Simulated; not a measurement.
**ZnS: energy along a strain**

ZnS, P6_3mc, a = 3.845 Å, c = 6.305 Å. The compound has several low-lying forms, and this is one of them. The program: PBE, PAW, 420 eV, Γ-centred 12×12×4 mesh on 4 atoms, Gaussian smearing 0.05 eV; no spin polarisation. Cell vectors (Å): 3.845 0.000 0.000; -1.923 3.330 0.000; 0.000 0.000 6.305. The cell is strained by x per cent times the pattern (1 1 0 0 0 0) in the order xx yy zz yz xz xy (engineering shears), with fractional coordinates held. y is the free energy over the start, V0 = 20.188 Å³/atom.

| x (%) | y (meV/atom) |
| --- | --- |
| -2.00 | 9.63 |
| -1.50 | 5.31 |
| -1.00 | ? |
| -0.50 | 0.56 |
| 0.00 | 0.00 |
| 0.50 | 0.57 |
| 1.00 | 2.23 |
| 1.50 | 4.91 |
| 1.75 | 6.62 |
| 2.00 | 8.56 |

**Question.** Fit y = c1 x + c2 x² + c3 x³ to the other rows, get the stiffness along the pattern, and predict the missing energy.

**Answer.** Least squares on the rows shown. y = 0.03423 x + 2.273 x² − 0.07524 x³. The clamped-ion stiffness p·C·p = 2 × 22.73 eV × 160.2 / 20.188 Å³ = 361 GPa; c1 is there for the stress left in the start, which by itself gives a slope of 0.04 meV/atom per %. At x = -1.00 the fit asked for gives 2.31 meV/atom. The run gave 2.31 meV/atom, the same to the digits shown.

Cost: 10 runs of about 1.4 core-minutes in all, on Arm Neoverse V2 (shared hosts).